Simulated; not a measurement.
# Structure relaxation of Y2Co17

Method: DFT PBE, scalar-relativistic, plane waves, PAW.

The start is a database structure of Y2Co17, space group R-3m (No. 166).

Input of the last, converged step (default PAW datasets):

```yaml
crystal:
  lattice:
    - [4.1587421213, 2.4010508832, 4.050357]
    - [-4.1587421213, 2.4010508832, 4.050357]
    - [0.0, -4.8021017665, 4.050357]
  atoms:
    - { symbol: "Y", position: [0.655775, 0.655775, 0.655775], spin: -0.22 }
    - { symbol: "Y", position: [0.344225, 0.344225, 0.344225], spin: -0.22 }
    - { symbol: Co, position: [0.0, 0.0, 0.5], spin: 1.84 }
    - { symbol: Co, position: [0.0, 0.5, 0.0], spin: 1.84 }
    - { symbol: Co, position: [0.5, 0.0, 0.0], spin: 1.84 }
    - { symbol: Co, position: [0.288175, 0.711825, 0.0], spin: 1.84 }
    - { symbol: Co, position: [0.711825, 0.0, 0.288175], spin: 1.84 }
    - { symbol: Co, position: [0.0, 0.288175, 0.711825], spin: 1.84 }
    - { symbol: Co, position: [0.288175, 0.0, 0.711825], spin: 1.84 }
    - { symbol: Co, position: [0.0, 0.711825, 0.288175], spin: 1.84 }
    - { symbol: Co, position: [0.711825, 0.288175, 0.0], spin: 1.84 }
    - { symbol: Co, position: [0.345457, 0.345457, 0.849977], spin: 1.79 }
    - { symbol: Co, position: [0.345457, 0.849977, 0.345457], spin: 1.79 }
    - { symbol: Co, position: [0.849977, 0.345457, 0.345457], spin: 1.79 }
    - { symbol: Co, position: [0.654543, 0.654543, 0.150023], spin: 1.79 }
    - { symbol: Co, position: [0.654543, 0.150023, 0.654543], spin: 1.79 }
    - { symbol: Co, position: [0.150023, 0.654543, 0.654543], spin: 1.79 }
    - { symbol: Co, position: [0.903508, 0.903508, 0.903508], spin: 1.92 }
    - { symbol: Co, position: [0.096492, 0.096492, 0.096492], spin: 1.92 }
basis:
  ecutwfc: 420
kpoints:
  mp_grid: { grid: [6, 6, 6] }
hamiltonian:
  xc: pbe
scf:
  occupations: { method: gaussian, width: 0.1 }
output:
  forces: true
  stress: true
  eigenvalues: true
  populations: true
  write_density: true
  write_potential: true
  elf: true
  volumetric_format: npy
magnetization:
  spin_polarized: true
relax:
  adjacent_minimum: "off"
  f_tol: 0.01
  max_steps: 80
  cell: { stress_tol: 0.05 }
```

Launched as:

```bash
dft run input.yaml --threads 4 --pin off --max-ram 10240MiB --backend cpu --events-out ev --progress --plain --runs-dir out
```

It took 19 min on 4 threads of Arm Neoverse N1, on a shared host, peak memory 2.9 GiB.

The program printed at the end:

```
--- Stress (GPa, compression-positive) ---
       -0.006359       0.000000       0.000000
        0.000000      -0.006359       0.000000
        0.000000       0.000000      -0.011316
  P = ⅓ Tr σ = -0.0080 GPa (-0.080 kbar)
  k-point 0 ↑: bands = ["-79.3426", "-79.3374", "-79.3374", "-79.2728", "-79.2534", "-79.1656", "-79.1612", "-79.1612", "-79.1456", "-79.1456", "-79.1391", "-79.0627", "-79.0597", "-79.0597", "-79.0481", "-79.0481", "-79.0426", "-42.7580", "-42.7358", "-42.7110", "-42.7110", "-42.6656", "-42.6562", "-42.6562", "-42.6137", "-42.5699", "-42.5699", "-42.5660", "-42.5246", "-42.5147", "-42.5147", "-42.4924", "-42.4924", "-42.4616", "-42.4616", "-42.4489", "-42.4489", "-42.4259", "-42.4191", "-42.4159", "-42.4159", "-42.3824", "-42.3745", "-42.3745", "-42.3724", "-42.3724", "-42.3602", "-42.3602", "-42.3584", "-42.3584", "-42.3571", "-42.3517", "-42.3318", "-42.3237", "-42.3237", "-42.3125", "-42.2896", "-42.2683", "-42.2683", "-42.2663", "-42.2663", "-42.2567", "-42.2529", "-42.2482", "-42.2482", "-42.2478", "-42.2478", "-42.2357", "-24.8752", "-24.8683", "-4.9951", "-4.9311", "-4.9311", "-4.9294", "-4.9294", "-4.8965", "8.4528", "11.5648", "11.5648", "11.5731", "11.5731", "11.5920", "12.1147", "12.1238", "12.4490", "12.4958", "12.4958", "12.5109", "12.5109", "12.7416", "12.8266", "12.8266", "12.8939", "12.9289", "12.9289", "12.9834", "13.1205", "13.1205", "13.3002", "13.3002", "13.3277", "13.3762", "13.3792", "13.3792", "13.4261", "13.4261", "13.5489", "13.5489", "13.5877", "13.5877", "13.6256", "13.6256", "13.7001", "13.7121", "13.7121", "13.8734", "13.9519", "13.9519", "14.0566", "14.1152", "14.2096", "14.2096", "14.3320", "14.4454", "14.5157", "14.5157", "14.6104", "14.7174", "14.7604", "14.7604", "14.7700", "14.7700", "14.8718", "14.8718", "14.8903", "14.9431", "14.9431", "15.0370", "15.0370", "15.0667", "15.2480", "15.2680", "15.2680", "15.3591", "15.4386", "15.4386", "15.5223", "15.5884", "15.5924", "15.5924", "15.6692", "15.6692", "15.7061", "15.7061", "15.7442", "15.8056", "15.8056", "15.8556", "15.8767", "15.8767", "15.8998", "16.1325", "16.1325", "16.2000", "16.2462", "16.2462", "16.4760", "16.5419", "17.7411", "17.7411", "17.9744", "17.9934", "17.9934", "18.2081", "18.4759", "18.7604", "18.9007", "18.9007", "18.9439", "18.9439", "19.2247", "20.5770", "20.5770", "21.2466", "21.2466", "21.8074", "21.8074", "23.0882", "23.6635", "23.8828", "23.8828", "24.8556", "25.2062", "25.2062", "25.6365", "26.1058", "26.1058", "26.5740", "27.5840", "27.5840", "27.7835", "27.7835", "27.8329", "27.9397", "28.1163", "28.8320"]
  k-point 1 ↑: bands = ["-79.3423", "-79.3376", "-79.3373", "-79.2729", "-79.2534", "-79.1657", "-79.1611", "-79.1610", "-79.1457", "-79.1456", "-79.1392", "-79.0631", "-79.0596", "-79.0591", "-79.0481", "-79.0481", "-79.0426", "-42.7551", "-42.7370", "-42.7118", "-42.7108", "-42.6655", "-42.6573", "-42.6552", "-42.6119", "-42.5802", "-42.5736", "-42.5668", "-42.5259", "-42.5137", "-42.5076", "-42.4915", "-42.4884", "-42.4630", "-42.4597", "-42.4472", "-42.4453", "-42.4253", "-42.4181", "-42.4177", "-42.4151", "-42.3859", "-42.3788", "-42.3725", "-42.3722", "-42.3690", "-42.3642", "-42.3635", "-42.3587", "-42.3567", "-42.3548", "-42.3501", "-42.3282", "-42.3255", "-42.3245", "-42.3170", "-42.2862", "-42.2691", "-42.2660", "-42.2656", "-42.2640", "-42.2575", "-42.2554", "-42.2497", "-42.2493", "-42.2477", "-42.2474", "-42.2367", "-24.8751", "-24.8683", "-4.9955", "-4.9359", "-4.9314", "-4.9292", "-4.9257", "-4.8967", "8.5711", "11.0027", "11.5649", "11.6010", "11.6522", "11.8422", "12.1298", "12.1649", "12.3201", "12.4166", "12.4693", "12.5473", "12.5489", "12.7328", "12.8218", "12.8549", "12.9019", "12.9347", "12.9708", "12.9786", "13.1343", "13.1358", "13.2895", "13.2903", "13.3054", "13.3279", "13.3580", "13.4263", "13.4456", "13.5107", "13.5325", "13.5605", "13.6102", "13.6230", "13.6315", "13.6723", "13.7201", "13.7739", "13.8383", "13.8797", "13.9489", "13.9711", "14.0255", "14.0808", "14.2123", "14.2691", "14.3770", "14.4294", "14.4696", "14.4992", "14.5650", "14.6569", "14.6659", "14.6790", "14.7630", "14.7906", "14.8433", "14.8822", "14.9423", "14.9488", "14.9962", "15.0091", "15.0495", "15.1061", "15.2145", "15.2379", "15.2672", "15.3703", "15.3814", "15.4423", "15.4801", "15.5603", "15.5743", "15.5913", "15.6030", "15.6328", "15.6335", "15.6805", "15.7357", "15.7864", "15.8360", "15.8680", "15.8730", "15.9609", "16.0136", "16.1122", "16.1481", "16.1788", "16.2510", "16.3575", "16.4488", "16.9395", "17.1980", "17.4398", "17.6197", "17.7277", "18.2173", "18.3650", "18.4969", "18.6685", "18.8466", "18.8578", "19.2032", "19.5641", "19.6800", "20.4169", "20.5998", "21.0166", "21.3427", "21.7903", "21.8893", "23.1373", "23.7550", "23.9101", "24.0777", "24.8517", "25.0433", "25.1619", "25.9759", "26.0291", "26.0327", "26.6836", "26.7888", "27.0872", "27.5525", "27.6121", "27.7975", "28.0375", "28.2857", "28.4104"]
  k-point 2 ↑: bands = ["-79.3414", "-79.3384", "-79.3373", "-79.2731", "-79.2532", "-79.1659", "-79.1609", "-79.1605", "-79.1460", "-79.1457", "-79.1393", "-79.0638", "-79.0595", "-79.0583", "-79.0481", "-79.0481", "-79.0427", "-42.7480", "-42.7392", "-42.7154", "-42.7104", "-42.6664", "-42.6581", "-42.6535", "-42.6061", "-42.5946", "-42.5827", "-42.5684", "-42.5262", "-42.5120", "-42.5000", "-42.4898", "-42.4893", "-42.4651", "-42.4476", "-42.4443", "-42.4376", "-42.4246", "-42.4202", "-42.4169", "-42.4111", "-42.3944", "-42.3849", "-42.3765", "-42.3705", "-42.3695", "-42.3683", "-42.3646", "-42.3548", "-42.3521", "-42.3498", "-42.3489", "-42.3301", "-42.3286", "-42.3241", "-42.3181", "-42.2803", "-42.2758", "-42.2664", "-42.2626", "-42.2603", "-42.2587", "-42.2584", "-42.2515", "-42.2504", "-42.2484", "-42.2454", "-42.2388", "-24.8749", "-24.8685", "-4.9963", "-4.9408", "-4.9318", "-4.9288", "-4.9231", "-4.8971", "8.9065", "10.2889", "11.6095", "11.6587", "11.8100", "11.9541", "12.0754", "12.1373", "12.2107", "12.3441", "12.4424", "12.5120", "12.6297", "12.6922", "12.7593", "12.7678", "12.8914", "12.8972", "13.0164", "13.1064", "13.1791", "13.2589", "13.2599", "13.2931", "13.3046", "13.3842", "13.3941", "13.4129", "13.4872", "13.5011", "13.5803", "13.6225", "13.6581", "13.6824", "13.7193", "13.8128", "13.8180", "13.8484", "13.8618", "13.9024", "13.9047", "13.9819", "14.0425", "14.1419", "14.1473", "14.2389", "14.3105", "14.3758", "14.3875", "14.5149", "14.5303", "14.5693", "14.5888", "14.6034", "14.7489", "14.7753", "14.8256", "14.8791", "14.9289", "14.9958", "15.0334", "15.0582", "15.0701", "15.0722", "15.1891", "15.2359", "15.2725", "15.3414", "15.3468", "15.4033", "15.4337", "15.4898", "15.5600", "15.5649", "15.6061", "15.6108", "15.6730", "15.6822", "15.7460", "15.7575", "15.8211", "15.8382", "15.9215", "15.9266", "16.0611", "16.1048", "16.1529", "16.2516", "16.2679", "16.3650", "16.5654", "16.7273", "16.9333", "16.9886", "17.4862", "17.7926", "18.0481", "18.1517", "18.7343", "18.7904", "18.8571", "19.4856", "19.5160", "19.6711", "20.3948", "20.5166", "20.5657", "20.6606", "21.5509", "21.7112", "21.8016", "23.1416", "23.6682", "24.0617", "24.5964", "24.6865", "24.9085", "25.2243", "25.2504", "26.0106", "26.1489", "26.6603", "26.7548", "27.1062", "27.2972", "27.6423", "27.8311", "27.8395", "28.2166", "28.2403"]
  k-point 31 ↓: bands = ["-77.3388", "-77.3388", "-77.3380", "-77.1988", "-77.1860", "-77.1860", "-77.1778", "-77.1769", "-77.1769", "-77.1658", "-77.1588", "-77.1426", "-77.1368", "-77.1368", "-77.1266", "-77.1266", "-77.1213", "-40.8061", "-40.7921", "-40.7921", "-40.6786", "-40.6786", "-40.6760", "-40.6704", "-40.6704", "-40.6680", "-40.6306", "-40.6143", "-40.5745", "-40.5745", "-40.5737", "-40.5737", "-40.5393", "-40.5393", "-40.5341", "-40.5064", "-40.5064", "-40.4848", "-40.4807", "-40.4724", "-40.4630", "-40.4630", "-40.4614", "-40.4614", "-40.4484", "-40.4410", "-40.4410", "-40.4380", "-40.4291", "-40.4234", "-40.4234", "-40.4204", "-40.4204", "-40.4195", "-40.4195", "-40.4136", "-40.3909", "-40.3906", "-40.3812", "-40.3812", "-40.3763", "-40.3702", "-40.3702", "-40.3670", "-40.3619", "-40.3619", "-40.3598", "-40.3598", "-24.9973", "-24.9919", "-5.1630", "-5.1036", "-5.1036", "-5.0778", "-5.0778", "-5.0518", "10.5950", "10.6029", "10.9530", "10.9530", "11.7342", "11.7342", "12.2557", "12.7477", "13.1224", "13.3195", "13.3195", "13.3703", "13.4590", "13.4590", "14.0143", "14.1171", "14.1171", "14.2250", "14.2258", "14.2258", "14.4391", "14.4391", "14.4939", "14.5297", "14.5297", "14.6075", "14.6075", "14.6704", "14.6704", "14.7190", "14.7190", "14.7420", "14.7802", "15.0175", "15.0627", "15.1274", "15.1274", "15.2435", "15.2435", "15.2451", "15.2451", "15.3624", "15.4342", "15.4342", "15.7422", "15.7422", "15.7529", "15.7890", "15.8473", "15.8476", "15.8516", "15.8516", "15.8791", "16.0810", "16.0810", "16.1403", "16.1403", "16.3759", "16.3759", "16.5853", "16.5853", "16.6616", "16.6616", "16.6630", "16.8813", "16.8813", "16.9028", "16.9028", "16.9527", "16.9728", "17.0365", "17.0365", "17.1009", "17.1241", "17.1241", "17.1326", "17.3195", "17.3734", "17.3734", "17.4386", "17.4386", "17.4523", "17.5930", "17.6414", "17.6414", "17.7911", "17.8226", "17.8470", "17.8470", "18.0725", "18.0725", "18.1934", "18.2613", "18.7104", "18.7104", "18.9299", "18.9299", "18.9729", "19.1091", "19.3499", "19.6512", "19.6512", "20.0123", "20.0123", "20.2657", "20.2657", "23.1595", "23.1595", "23.4316", "24.0050", "24.0215", "24.0215", "24.1212", "24.3922", "24.3922", "24.6539", "24.9324", "25.0396", "25.0396", "25.0886", "25.0886", "25.9742", "26.2695", "26.2695", "26.2859", "26.2859", "26.7493", "27.1229", "27.1229", "27.5533"]
--- Relaxed structure (4 steps of the walk, 4 accepted, 1 SCFs on fresh bases) ---
  F+E_penalty+E_count = -94843.84377855 eV   max|allowed force component| = 6.804e-3 eV/Å   (the final SCF, on the basis selected at the relaxed cell)
  cell:  # Å, volume = 240.8552 Å³
    - [4.151044, 2.396606, 4.035068]
    - [-4.151044, 2.396606, 4.035068]
    - [0.000000, -4.793212, 4.035068]
  atoms:
    - { symbol: Y, position: [0.655723, 0.655723, 0.655723] }
    - { symbol: Y, position: [0.344277, 0.344277, 0.344277] }
    - { symbol: Co, position: [0.000000, 0.000000, 0.5] }
    - { symbol: Co, position: [0.0, 0.5, 0.000000] }
    - { symbol: Co, position: [0.5, 0.0, 0.000000] }
    - { symbol: Co, position: [0.288823, 0.711177, 0.000000] }
    - { symbol: Co, position: [0.711177, 0.000000, 0.288823] }
    - { symbol: Co, position: [0.000000, 0.288823, 0.711177] }
    - { symbol: Co, position: [0.288823, 0.000000, 0.711177] }
    - { symbol: Co, position: [0.000000, 0.711177, 0.288823] }
    - { symbol: Co, position: [0.711177, 0.288823, 0.000000] }
    - { symbol: Co, position: [0.345391, 0.345391, 0.849651] }
    - { symbol: Co, position: [0.345391, 0.849651, 0.345391] }
    - { symbol: Co, position: [0.849651, 0.345391, 0.345391] }
    - { symbol: Co, position: [0.654609, 0.654609, 0.150349] }
    - { symbol: Co, position: [0.654609, 0.150349, 0.654609] }
    - { symbol: Co, position: [0.150349, 0.654609, 0.654609] }
    - { symbol: Co, position: [0.903698, 0.903698, 0.903698] }
    - { symbol: Co, position: [0.096302, 0.096302, 0.096302] }
--- Löwdin populations: 19 sites ---
  site symbol q [e]    m [muB]
     0      Y     11.1802    -0.4863
     1      Y     11.1802    -0.4863
     2     Co     16.7934     1.6277
     3     Co     16.7934     1.6277
     4     Co     16.7934     1.6277
     5     Co     16.7572     1.6244
     6     Co     16.7572     1.6244
     7     Co     16.7572     1.6244
     8     Co     16.7572     1.6244
     9     Co     16.7572     1.6244
    10     Co     16.7572     1.6244
    11     Co     16.7636     1.5888
    12     Co     16.7636     1.5888
    13     Co     16.7636     1.5888
    14     Co     16.7636     1.5888
    15     Co     16.7636     1.5888
    16     Co     16.7636     1.5888
    17     Co     16.7336     1.7211
    18     Co     16.7336     1.7211
  spilling = 0.011791 (of n_electrons = 311.000000)
```

Absolute energies hang on the potentials; compare differences alone.

The result has space group R-3m (No. 166). Y has 19 Co at 2.97–3.22 Å; Co on Wyckoff site d (3 atoms of the primitive cell) is coordinated by 8 Co at 2.37–2.39 Å and 2 Co at 2.54 Å; Co on Wyckoff site f (6 atoms of the primitive cell) is coordinated by 10 Co at 2.37–2.67 Å and 2 Y at 2.97 Å; around Co on Wyckoff site h (6 atoms of the primitive cell) lie 9 Co at 2.39–2.58 Å.

Against the elements it lies at -0.10 eV/atom. Energies over the elements count from the elements' standard structures at the same level, with no empirical corrections.

For metals, differences of a few meV/atom aren't resolved.

Symmetry constrained the relaxation, so the result can be a saddle point.